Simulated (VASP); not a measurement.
LiO: band structure with LDA

The system is LiO.

```
O Li
1.0
     2.67161    0.00000    0.00000
     0.00000    2.67161    0.00000
     0.00000    0.00000    2.13188
O Li
1 1
Direct
  0.50000 0.50000 0.50000
  0.00000 0.00000 0.00000
```

The cell comes from a database or a generator and needn't be the stable form of this composition.

| Property | Result |
| --- | --- |
| Program | VASP 6.6.1 |
| Task | band structure |
| Functional | LDA |
| Potentials or basis | VASP PAW LDA potentials, release 64 (O, Li_sv) |
| Cutoff | 520 eV |
| k mesh | 10 × 10 × 12 |
| Occupations | fermi-dirac, width 0.05 eV |
| Spin | no spin polarisation |
| Further INCAR settings | ALGO = Fast; EDIFF = 1e-07; NBANDS = 12 |

```
Band gap along the path : none (metal or under the smearing width)
```

Levels at the corners of the path, in eV from the Fermi level:
| point | band 2 | band 3 | band 4 | band 5 | band 6 | band 7 |
| --- | --- | --- | --- | --- | --- | --- |
| Γ | -18.05 | -1.32 | -1.32 | 1.79 | 8.45 | 14.46 |
| X | -17.51 | -4.65 | -0.69 | 2.01 | 9.17 | 14.14 |
| X | -17.51 | -4.65 | -0.69 | 2.01 | 9.17 | 14.14 |
| M | -16.67 | -4.61 | -4.61 | 2.18 | 11.19 | 14.01 |
| M | -16.67 | -4.61 | -4.61 | 2.18 | 11.19 | 14.01 |
| Γ | -18.05 | -1.32 | -1.32 | 1.79 | 8.45 | 14.46 |
| Γ | -18.05 | -1.32 | -1.32 | 1.79 | 8.45 | 14.46 |
| Z | -15.60 | -5.46 | 0.28 | 0.28 | 8.31 | 16.34 |
| Z | -15.60 | -5.46 | 0.28 | 0.28 | 8.31 | 16.34 |
| R | -14.86 | -5.14 | -2.99 | 0.59 | 12.12 | 12.53 |
| R | -14.86 | -5.14 | -2.99 | 0.59 | 12.12 | 12.53 |
| A | -14.29 | -4.24 | -1.78 | -1.78 | 8.62 | 10.07 |
| A | -14.29 | -4.24 | -1.78 | -1.78 | 8.62 | 10.07 |
| Z | -15.60 | -5.46 | 0.28 | 0.28 | 8.31 | 16.34 |
| X | -17.51 | -4.65 | -0.69 | 2.01 | 9.17 | 14.14 |
| R | -14.86 | -5.14 | -2.99 | 0.59 | 12.12 | 12.53 |
| M | -16.67 | -4.61 | -4.61 | 2.18 | 11.19 | 14.01 |
| A | -14.29 | -4.24 | -1.78 | -1.78 | 8.62 | 10.07 |

It took 14 s on 1 thread of Intel(R) Xeon(R) 6975P-C (Granite Rapids), on a shared host, peak memory 0.13 GiB.

Caveat: the log is that of the step along the path at fixed density, whose energy, stress, charges and moments have no meaning; an odd number of electrons without spin polarisation forces a metal; a magnetic or distorted state may lie lower.
